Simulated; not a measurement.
# Settings compared: ScH2

Launch command:

```bash
dft run input.yaml --threads 1 --pin off --max-ram 2560MiB --backend cpu --events-out ev --progress --plain --runs-dir out
```

input.yaml:

```yaml
crystal:
  lattice:
    - [0.0, 2.401631, 2.401631]
    - [2.401631, 0.0, 2.401631]
    - [2.401631, 2.401631, 0.0]
  atoms:
    - { symbol: Sc, position: [0.0, 0.0, 0.0] }
    - { symbol: H, position: [0.25, 0.25, 0.25] }
    - { symbol: H, position: [0.75, 0.75, 0.75] }
  symmetry: { tolerance: 0.0003 }
kpoints:
  mp_grid: { grid: [6, 6, 6], shift: [0, 0, 0] }
magnetization:
  spin_polarized: false
scf:
  occupations: { method: fermi_dirac }
hamiltonian:
  pseudopotentials: { kind: paw }
  xc: pbe
basis:
  ecutwfc: 420
output:
  forces: true
  stress: true
  eigenvalues: true
```

Origin of the cell: a database entry, scaled a little.

The smearing width isn't typed, so it takes its default of 0.1 eV.

Output of this run (shortened):

```
SCF iter   1: F=—  HF=-2169.582948 eV  Δρ=6.13e-4  dr2=8.86e-5
SCF iter   2: F=—  HF=-2169.582598 eV  Δρ=2.41e-4  dr2=4.04e-6
SCF iter   3: F=—  HF=-2169.582664 eV  Δρ=1.00e-4  dr2=1.01e-6
SCF iter   4: F=-2169.582674 eV  HF=-2169.582674 eV  Δρ=9.85e-6  dr2=1.80e-8
SCF iter   5: F=-2169.582674 eV  HF=-2169.582674 eV  Δρ=1.94e-6  dr2=2.62e-10
SCF iter   6: F=-2169.582674 eV  HF=-2169.582674 eV  Δρ=4.32e-7  dr2=7.05e-11
SCF 1 converged in 6 iterations: F = -2169.582674 eV  dr2 = 7.05e-11
SCF converged after 6 iterations
Free energy (F): -2169.582674 eV
Harris-Foulkes:  -2169.582674 eV  (|F-HF|=5.59e-11)
Internal energy: -2169.558152 eV  (E = F + TS)
E sigma→0 (E₀):  -2169.570413 eV
Entropy (-TS):   -0.024522 eV (-8.174 meV/atom)
Fermi energy:    9.149731 eV
--- Per-component energies (eV) ---
  E_band       = -171.149173
  E_kinetic    = 290.512910
  E_local      = -850.756437  (includes V_loc(G=0)·N_el)
  E_nonlocal   = 84.014143
  E_hartree    = 288.273937
  E_xc         = -124.048101
  E_vxc        = -154.760441  (∫ρ·V_xc dr)
  E_paw        = -956.082774  (= ΣΔE_a)
  E_vpaw       = -116.704834  (= ΣTr[D̂ρ^β])
  E_aug_tail   = -0.002637  (compensation charges beyond the density's cutoff)
  E_ewald      = -901.469193
  E_smearing   = -0.024522  (= −TS)
  Σ components = -2169.582674   (vs F -2169.582674, Δ=0.00e0)
--- Forces (eV/Å), atoms counted from 1 ---
  atom   1  Sc    -0.000000     0.000000    -0.000000
  atom   2  H     -0.000000     0.000000     0.000000
  atom   3  H     -0.000000     0.000000     0.000000
  max |Σ_I F_I| component: 5.78e-19 eV/Å
--- Stress (GPa, compression-positive) ---
       -1.542579      -0.000000       0.000000
        0.000000      -1.542579      -0.000000
        0.000000       0.000000      -1.542579
  P = ⅓ Tr σ = -1.5426 GPa (-15.426 kbar)
```

The same input was run again with these changes:

1. `kpoints.mp_grid.shift` [0, 0, 0] → [0.5, 0.5, 0.5]; `scf.initial_density.chi_scale` default → 0.3
2. `scf.algorithm` default → density_mixing; `hamiltonian.hubbard` default → { sites: [{ species: Sc, l: d, u_eff: 2.0 }], double_counting: amf }
3. `hamiltonian.hubbard` default → { sites: [{ species: Sc, l: d, u_eff: 6.0 }], double_counting: fll }
4. `scf.n_extra_bands` default → 4

```
 run        end  SCF iterations  P (GPa)  max force component (eV/Å)  moment (μB)  ΔE(σ→0) (meV/atom)
base  converged               6    -1.54                       0.000            –                   0
   1  converged               7    -1.57                       0.002            –               -2.71
   2  converged               7    -1.48                       0.000            –                   –
   3  converged               7     6.39                       0.000            –                   –
   4  converged               6    -1.54                       0.000            –                0.00
```

Energies are compared only where functional, datasets, charge and starting cell are the same.

Caveats of the base run: no moments, though an odd count or open d shells may carry them; the k mesh is coarse if the cell is a metal.

Run 1: the k mesh keeps only part of the crystal's symmetry.

Timing: 5 timed runs behind this (inputs of 3 atoms) took 0.38 to 0.82 s of wall time each (median 0.56 s), on one thread of AMD EPYC 9R45 (Zen 5). The hosts were shared with other jobs. The program was a development build.
